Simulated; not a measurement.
The cell is COD entry 1540257, as deposited and not checked against the literature; nothing was relaxed. The listed cell was then made from it by scaling, straining or moving an atom.

An input for AlAs: DFT, PBEsol, all-electron PAW with datasets made for the crystal, scalar-relativistic.

Command: `dft run input.yaml --threads 1 --pin off --max-ram 3072MiB --backend cpu --events-out ev --progress --plain --runs-dir out` The run took 10 s on 1 thread of Arm Neoverse V1 (shared host), peak memory 0.46 GiB.

```yaml
crystal:
  lattice:
    - [0.0, 2.8304, 2.802096]
    - [2.8304, 0.0, 2.802096]
    - [2.8304, 2.8304, 0.0]
  atoms:
    - { symbol: Al, position: [0.0, 0.0, 0.0] }
    - { symbol: As, position: [0.75, 0.75, 0.75] }
kpoints:
  mp_grid: { grid: [10, 10, 10] }
scf:
  occupations: { method: fermi_dirac, width: 0.05 }
hamiltonian:
  xc: pbesol
  pseudopotentials: { kind: all_electron, datasets: crystal }
output:
  forces: true
  stress: true
  eigenvalues: true
  efg: { contact_densities: true }
```

Set-up and iterations as logged by the program (the results part is left out, to be predicted):

```
hamiltonian.pseudopotentials.datasets: crystal makes datasets for this crystal and solves the spheres of its atoms anew in each pass: cutoff 180.0 eV, the density's 1080.0 eV; for an error of 0.50 meV an atom under PBE, 1.0 meV for the cell; an energy difference from a run of another recipe may be off by several times the error for the cell, under r2SCAN by more, where some 0.1 meV an atom stays at smaller errors; Al in spheres of 1.201 Å, 3 of its electrons in bands, 8 on its site; As in spheres of 1.238 Å, 5 of its electrons in bands, 10 on its site; only band paths and densities of states list, in semicore columns, the levels of the semicore shells that are solved separately: 2s of Al, 2p of Al, 3d of As
Engine: dft
Pseudopotentials: kind: all_electron
Pseudopotential: Al, paw, valence charge 11, recommended cutoff 180 eV (normal), Koelling and Harmon's equation, gaussian nucleus
Pseudopotential: As, paw, valence charge 15, recommended cutoff 180 eV (normal), Koelling and Harmon's equation, gaussian nucleus
Functional definition: PBEsol
  exchange = pbesol_x
  correlation = pbesol_c
Crystal: 2 atoms, lattice volume = 44.896 Å³
Basis set: ecut = 180 eV, 259 PW (Γ), exchange–correlation on 48×48×48 points (8 copies of the dense FFT grid, shifted against one another)
Bands: 8, of which v1, the nominal top of the filled ones, is band 4 counted from 1 (3 counted from 0)
Symmetry: 8 space group operations
Space group: I-4m2 (ITA 119), of the structure as read, at distance tolerance 3.6e-5 Å
k-points: 102 of 1000 (time reversal used)
Non-local potential: Al, projectors of the file, l = 0: 1, l = 1: 1
Non-local potential: As, projectors of the file, l = 0: 1, l = 1: 1
PAW form: soft (Blöchl's): semilocal exchange-correlation on the pseudo side does not see the compensation charge
PAW one-centre angular grid: Al, 110 points (default); XC on its mesh's 1959 points in the sphere
PAW one-centre angular grid: As, 110 points (default); XC on its mesh's 1875 points in the sphere
Initial density: superposition of atomic densities (neutral atoms: chi_scale 0, normalization atom)
Initial wavefunctions: pseudopotential atomic-orbital guess
Functional: x = pbesol(κ = 0.804, μ = 0.12345679012345678), c = pbesol(β = 0.046)
iter 1 solved again at ethr=1.08e-2 eV; its pass at ethr=1.00e-1 eV (dr2=8.67e-1 eV) is discarded
SCF iter   1: F=—  HF=-68076.485042 eV  |F-HF|=—  |Δ(HF+E_count)|=         —  Δρ=3.91e-2  dr2=9.01e-1  ethr=1.08e-2  ⟨swp⟩=2.7  Hψ=4907  notcnv=0
iter 2 solved again at ethr=9.68e-4 eV; its pass at ethr=1.08e-2 eV (dr2=7.75e-2 eV) is discarded
SCF iter   2: F=—  HF=-68076.280739 eV  |F-HF|=—  |Δ(HF+E_count)|=   2.04e-1  Δρ=1.55e-2  dr2=8.19e-2  ethr=9.68e-4  ⟨swp⟩=2.9  Hψ=3442  notcnv=0  defer=12
SCF iter   3: F=—  HF=-68076.279430 eV  |F-HF|=—  |Δ(HF+E_count)|=   1.31e-3  Δρ=3.94e-3  dr2=7.07e-3  ethr=9.68e-4  ⟨swp⟩=2.0  Hψ=1634  notcnv=0  defer=2
SCF iter   4: F=—  HF=-68076.279243 eV  |F-HF|=—  |Δ(HF+E_count)|=   1.87e-4  Δρ=4.63e-4  dr2=8.09e-5  ethr=8.83e-5  ⟨swp⟩=2.4  Hψ=1883  notcnv=0  defer=3
SCF iter   5: F=—  HF=-68076.280097 eV  |F-HF|=—  |Δ(HF+E_count)|=   8.54e-4  Δρ=1.89e-4  dr2=8.14e-6  ethr=1.01e-6  ⟨swp⟩=3.0  Hψ=1987  notcnv=0  defer=2
SCF iter   6: F=—  HF=-68076.280099 eV  |F-HF|=—  |Δ(HF+E_count)|=   2.21e-6  Δρ=4.98e-5  dr2=4.03e-7  ethr=1.02e-7  ⟨swp⟩=2.0  Hψ=1228  notcnv=0
SCF iter   7: F=-68076.280100 eV  HF=-68076.280100 eV  |F-HF|=3.15e-8  |Δ(HF+E_count)|=   4.71e-7  Δρ=8.86e-6  dr2=4.03e-8  ethr=5.04e-9  ⟨swp⟩=3.0  Hψ=1588  notcnv=0
```

Question: What pressure will this run report?

Answer: 1.28 GPa (positive in compression).
